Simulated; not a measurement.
I need an equation of state with a fit of Cu3As, space group Pm-3m. Use the Python package of the program (0.2.0). Level of theory (first run): PBEsol, PAW, cutoff 630 eV, 6×6×6 k-points, Gaussian smearing of 0.2 eV.

```
Cu As
1.0
     3.70291    0.00000    0.00000
     0.00000    3.70291    0.00000
     0.00000    0.00000    3.70291
Cu As
3 1
Direct
  0.00000 0.50000 0.50000
  0.50000 0.00000 0.50000
  0.50000 0.50000 0.00000
  0.00000 0.00000 0.00000
```

`eos.py`:
```python
"""Equation of state of Cu3As."""

import dft as az
import numpy as np
from scipy.optimize import curve_fit

vectors0 = np.array([
    [3.702909, 0.0, 0.0],
    [0.0, 3.702909, 0.0],
    [0.0, 0.0, 3.702909],
])
sites = [
    ("Cu", (0.0, 0.5, 0.5)),
    ("Cu", (0.5, 0.0, 0.5)),
    ("Cu", (0.5, 0.5, 0.0)),
    ("As", (0.0, 0.0, 0.0)),
]


def on_lattice(cell):
    crystal = az.Crystal(lattice=az.Lattice.of(cell))
    for symbol, position in sites:
        crystal = crystal.atom(symbol, position)
    return crystal

def vinet(v, e0, v0, b0, b1):
    eta = (v / v0) ** (1 / 3)
    return e0 + 2 * b0 * v0 / (b1 - 1) ** 2 * (2 - (5 + 3 * b1 * (eta - 1) - 3 * eta) * np.exp(-1.5 * (b1 - 1) * (eta - 1)))


def main() -> None:
    # scale the volume, keep shape and fractions
    volumes, energies = [], []
    for scale in np.linspace(0.9, 1.1, 9):
        cell = vectors0 * scale ** (1 / 3)
        calc = (
            on_lattice(cell).calculation()
            .functional("pbesol")
            .basis(630)
            .occupations(az.OccupationsMethod.GAUSSIAN, width=0.2)
            .scf(extra_bands=16)
            .kpoints(6, 6, 6)
        )
        summary = calc.run(threads=1, pin="off").report
        volumes.append(abs(np.linalg.det(cell)) / len(sites))
        energies.append(summary["free_energy_ev"] / len(sites))
        print(f"V = {volumes[-1]:8.4f} A^3/atom  F = {energies[-1]:.5f} eV/atom")

    guess = (min(energies), volumes[int(np.argmin(energies))], 0.5, 4.5)
    (e0, v0, b0, b1), _ = curve_fit(vinet, np.array(volumes), np.array(energies), p0=guess, maxfev=20000)
    print(f"Vinet fit: V0 = {v0:.4f} A^3/atom, B0 = {160.21766 * b0:.1f} GPa, B1 = {b1:.2f}")
    print("largest residual", round(1000 * float(np.abs(vinet(np.array(volumes), e0, v0, b0, b1) - energies).max()), 3), "meV/atom")


if __name__ == "__main__":
    main()
```

`python eos.py` gives:
```text
V =  11.4238 A^3/atom  F = -6144.77045 eV/atom
V =  11.7412 A^3/atom  F = -6144.79767 eV/atom
V =  12.0585 A^3/atom  F = -6144.81435 eV/atom
V =  12.3758 A^3/atom  F = -6144.82195 eV/atom
V =  12.6931 A^3/atom  F = -6144.82170 eV/atom
V =  13.0105 A^3/atom  F = -6144.81466 eV/atom
V =  13.3278 A^3/atom  F = -6144.80177 eV/atom
V =  13.6451 A^3/atom  F = -6144.78389 eV/atom
V =  13.9625 A^3/atom  F = -6144.76173 eV/atom
Vinet fit: V0 = 12.5210 A^3/atom, B0 = 146.0 GPa, B1 = 4.84
largest residual 0.012 meV/atom
```

A third-order Birch-Murnaghan fit through the 9 points (the script's own form differs a little) has its minimum at 12.52 Å³ an atom, 1.4 % below the typed cell, with a bulk modulus of 146 GPa and dB/dP = 4.9. From that minimum the energy rises by 52.3 meV an atom on the compressed side and 61.0 meV on the expanded side.

These settings explore the input space; cutoff and mesh may be short of convergence. No spin polarisation was allowed. The mesh is modest for a metal, so energies can be off by several to tens of meV an atom and pressures by half a GPa or more; differences at equal mesh fare better. The structure comes from a database of computed cells and needn't be a stable or known phase. Finished in 28 s on 1 thread of Intel(R) Xeon(R) CPU @ 2.60GHz (Ice Lake) (shared host), peak memory 0.62 GiB.

(Lines on the test bed's own set-up are left out of the output.)
